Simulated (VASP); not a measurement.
# BaS: GW0, energies updated in G on PBE, bands on a path

BaS, Fm-3m (no. 225), 2 atoms in the cell. PBE, GW bands on a path; PAW potentials Ba_sv_GW, S_GW (PBE set).

GW scheme: evGW0; Iterations: 3; Orbital cutoff (eV): 300; Response cutoff (eV): 130; Empty bands, in units of the plane waves under the response cutoff: 1; Frequency points: 96.

## Input

INCAR.step1:
```
ALGO     = Normal         # electronic algorithm
EDIFF    = 1E-8           # SCF threshold, eV
ENCUT    = 300            # plane-wave cutoff, eV
GGA      = PE             # functional
ISMEAR   = 0              # smearing method
KPAR     = 4            
LASPH    = T              # aspherical terms in the spheres
LCHARG   = F              # write CHGCAR
LREAL    = F              # projectors in reciprocal space
LWAVE    = T              # write WAVECAR
NELM     = 150            # most SCF steps
PREC     = Accurate       # precision mode
SIGMA    = 0.05           # smearing width, eV
```

INCAR.step2, as INCAR.step1 but for:
```
- ALGO = Normal
- NELM = 150
+ ALGO = Exact
+ ISTART = 1
+ LOPTICS = T
+ NBANDS = 228
+ NELM = 1
```

INCAR.step3, as INCAR.step2 but for:
```
- ALGO = Exact
- EDIFF = 1E-8
- LOPTICS = T
- LWAVE = T
- NELM = 1
+ ALGO = EVGW0
+ ENCUTGW = 130
+ LWAVE = F
+ NBANDSGW = 16
+ NELMGW = 3
+ NOMEGA = 96
+ OMEGAMAX = 20
+ PRECFOCK = Fast
```

KPOINTS:
```
k-points
0
Gamma
  4 4 4
```

KPOINTS_OPT:
```
path GXWKGLUWLK,UX
12
line-mode
reciprocal
 0.0000000000  0.0000000000  0.0000000000  G
 0.5000000000  0.0000000000  0.5000000000  X

 0.5000000000  0.0000000000  0.5000000000  X
 0.5000000000  0.2500000000  0.7500000000  W

 0.5000000000  0.2500000000  0.7500000000  W
 0.3750000000  0.3750000000  0.7500000000  K

 0.3750000000  0.3750000000  0.7500000000  K
 0.0000000000  0.0000000000  0.0000000000  G

 0.0000000000  0.0000000000  0.0000000000  G
 0.5000000000  0.5000000000  0.5000000000  L

 0.5000000000  0.5000000000  0.5000000000  L
 0.6250000000  0.2500000000  0.6250000000  U

 0.6250000000  0.2500000000  0.6250000000  U
 0.5000000000  0.2500000000  0.7500000000  W

 0.5000000000  0.2500000000  0.7500000000  W
 0.5000000000  0.5000000000  0.5000000000  L

 0.5000000000  0.5000000000  0.5000000000  L
 0.3750000000  0.3750000000  0.7500000000  K

 0.6250000000  0.2500000000  0.6250000000  U
 0.5000000000  0.0000000000  0.5000000000  X
```

POSCAR:
```
BaS
1.0
    0.0000000000      3.1937500000      3.1937500000
    3.1937500000      0.0000000000      3.1937500000
    3.1937500000      3.1937500000      0.0000000000
Ba S
1 1
Direct
    0.0000000000      0.0000000000      0.0000000000
    0.5000000000      0.5000000000      0.5000000000
```

Commands (each step's output is kept before the next begins):
```
cat potpaw_PBE.64/Ba_sv_GW/POTCAR potpaw_PBE.64/S_GW/POTCAR > POTCAR
cp INCAR.step1 INCAR
mpirun -np 4 vasp_std > vasp.out
rm KPOINTS_OPT
cp INCAR.step2 INCAR
mpirun -np 4 vasp_std > vasp.out
cp INCAR.step3 INCAR
mpirun -np 4 vasp_std > vasp.out
```

## Result

- Quasiparticle gap on the path (eV): 3.69
- Starting gap on the path (eV): 2.20
- Direct quasiparticle gap on the path (eV): 3.83
- Direct starting gap on the path (eV): 2.31
- Correction of the gap between the band edges on the mesh (eV): 1.49
- Shift of the valence top (eV): -1.14
- Shift of the conduction bottom (eV): 0.35

Band edges at the points of the path that lie on the mesh, from the valence top (eV):

| point | highest filled, start | highest filled, quasiparticle | lowest empty, start | lowest empty, quasiparticle |
|---|---|---|---|---|
| G | 0.00 | 0.00 | 3.69 | 5.14 |
| X | -0.11 | -0.14 | 2.20 | 3.69 |
| W | -0.42 | -0.50 | 4.30 | 6.00 |
| L | -1.01 | -1.10 | 5.55 | 7.20 |

The bands on the path are those of PBE moved by quasiparticle shifts. At path points that lie on the mesh the shifts are the computed ones, and between them they are interpolated.

Limits: the gap still moves in the last iteration.

VASP 6.6.1 took 143 s on 4 cores (Intel Xeon Platinum 8488C (Sapphire Rapids)), a shared host.
